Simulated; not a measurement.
Runs of the program on Te2W. Symmetry: Pmn2_1, No. 31, orthorhombic system. The conventional cell has a = 3.496 Å, b = 6.282 Å, c = 14.070 Å, α = 90.00°, β = 90.00°, γ = 90.00°. Around W (site symmetry m) lie 6 Te at 2.71 to 2.82 Å and 2 W at 2.86 Å. Around W (site symmetry m) lie 6 Te at 2.71 to 2.82 Å and 2 W at 2.86 Å. Te (site symmetry m) is surrounded by 3 W at 2.71 to 2.72 Å. Te (site symmetry m) has 3 W at 2.81 Å as nearest neighbours. Te (site symmetry m) has 3 W at 2.71 Å as nearest neighbours. Te (site symmetry m) has 3 W at 2.82 Å as nearest neighbours.

```tsv
task	level	U	points for each segment of the path	hubbard projectors	double counting	gap on the mesh (eV)	pressure (GPa)	largest force (eV/Å)
band structure	LDA+U	W d U = 3.5 eV	10	ortho-atomic (the default)	fll (the default)	-	-3.3	(c)
band structure	PBE	-	10	-	-	none	2.5	0.22
band structure	RPBE	-	10	-	-	none	4.5	(a)
band structure	exchange-only PBE	-	10	-	-	none	16.2	(b)
band structure	PBEsol+U	W d U = 3.5 eV	10	ortho-atomic (the default)	fll (the default)	-	-1.3	0.37
```

Alike in all rows: potentials or basis built-in PAW; no spin polarisation; cell as given; k mesh 8 × 5 × 2; cutoff (eV) 420; smearing fermi-dirac 0.05 eV.

Problem. Estimate the missing entries.

Solution. (a) 0.32; (b) 1.33; (c) 0.48.

Caveats: spin-orbit coupling is left out, which moves the levels of the heavy elements; the PAW data sets come from PBE, with cores solved anew for the run's functional, which leaves a small shift of forces and pressure (some runs); this functional lacks dispersion, which binds the layers, so the pressure and a relaxed spacing across them are unreliable (some runs); U without spin polarisation on a metal has little footing (some runs); the U is typed as a test and isn't derived for this compound (some runs); so large a pressure means that the cell lies far from this level's equilibrium, or that cutoff or potentials fall short (some runs); forces of over 1 eV/Å show positions far from the minimum, so gaps and moduli don't describe the material at rest (some runs).

A k mesh can miss the band edges, and the runs leave out spin-orbit coupling on Te, W.

A gap of «none» marks a metal or a gap under the smearing width.

Cost: 5 timed runs behind this (inputs of 12 atoms) needed 2.4 to 5.4 min of wall time each (median 3.1 min), on 2 threads of AMD EPYC 7B13 (Zen 3) or AMD EPYC 9B14 (Zen 4). Among them: PBEsol+U band structure, 2.7 min; RPBE band structure, 3.1 min; LDA+U band structure, 4.7 min; PBE band structure, 5.4 min. Launch command: `dft run input.yaml --threads 2 --pin off --max-ram 5120MiB --backend cpu --events-out ev --progress --plain --runs-dir out`. This isn't a like-for-like benchmark. The hosts were shared, and the program was a development build.
